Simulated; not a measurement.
# BaSn2 (P-3m1): equation of state

An exercise on one series of results from a longer session: the logs are not shown, and one member is left open.

Program: an electronic-structure code. Level of theory: DFT PBE, scalar-relativistic, plane waves, PAW. These are calculated values, not measurements.

2 further runs of the same task are left out: 1 that didn't finish, 1 set aside as unsound or not needed. Runs told in other sessions of the task aren't counted.

### The structure to begin with

It takes space group P-3m1 (No. 164, trigonal). Conventional cell: a = 4.758 Å, b = 4.758 Å, c = 5.571 Å, α = 90.00°, β = 90.00°, γ = 120.00°. Ba (site symmetry -3m) is surrounded by 6 Sn at 3.52 Å. Sn (site symmetry 3m) is surrounded by 3 Sn at 2.98 Å and 3 Ba at 3.52 Å.

As a file:

```
Ba Sn
1.0
     4.75822    0.00000    0.00000
    -2.37911    4.12074    0.00000
     0.00000    0.00000    5.57122
Ba Sn
1 2
Direct
  0.00000 0.00000 0.50000
  0.66667 0.33333 0.89594
  0.33333 0.66667 0.10406
```

This cell comes from an earlier session at PBE: 36.412 Å³/atom at -0.02 GPa, on a 8×8×6 mesh.

Volume factors to run: 0.980, 1.020, 0.960, 1.040.

The first run:

File input.yaml:

```yaml
crystal:
  lattice:
    - [4.7262871448, 0.0, 0.0]
    - [-2.3631435724, 4.0930847329, 0.0]
    - [0.0, 0.0, 5.5338280341]
  atoms:
    - { symbol: Ba, position: [0.0, 0.0, 0.5] }
    - { symbol: Sn, position: [0.6666666667, 0.3333333333, 0.8959392322] }
    - { symbol: Sn, position: [0.3333333333, 0.6666666667, 0.1040607678] }
basis:
  ecutwfc: 420
  ecutrho_ratio: 4
kpoints:
  mp_grid: { grid: [8, 8, 6] }
hamiltonian:
  xc: pbe
scf:
  occupations: { method: gaussian, width: 0.05 }
output:
  forces: true
  stress: true
  eigenvalues: true
relax:
  f_tol: 0.01
  max_steps: 40
  cell: { stress_tol: 0.1, fix: [volume] }
```

Launch:

```console
$ dft run input.yaml --threads 2 --pin off --max-ram 2662MiB --backend cpu --events-out ev --progress --plain --runs-dir out
```

Steps of the session up to this table: Volume × 0.980; At 1.020 of the relaxed volume; Scaling the volume by 0.960; Volume × 1.040.

One of the session's tables, all rows but one given; the rest of the session is left out.

It belongs to the step «The fit». 

```
volume (Å³/atom)  energy (meV/atom)  pressure (GPa)
          34.956               6.04            1.41
          35.684                  ?               ?
          36.412               0.00           -0.02
          37.141               1.52           -0.64
          37.869               5.62           -1.18
```

Q: Estimate the row for volume (Å³/atom) = 35.684 from the others.

Worked estimate for «energy (meV/atom)». A straight line through the neighbours (34.956, 6.04) and (36.412, 0.00) gives 6.04 + (0.00 − 6.04) × (35.684 − 34.956) / (36.412 − 34.956) = 3.02; a parabola fitted to 3 rows on both sides gives 1.51.

As computed: energy (meV/atom): 1.39; pressure (GPa): 0.65. In «energy (meV/atom)» the line misses by +1.63 and the parabola by +0.12.

Wall times with 3 atoms in the input, where recorded: PBE fixed-volume relaxation (4 runs), 11 to 15 s each; PBE single point, 28 s. They ran on 2 threads of Arm Neoverse V2. This isn't a like-for-like benchmark. The hosts were shared, and the program was a development build.
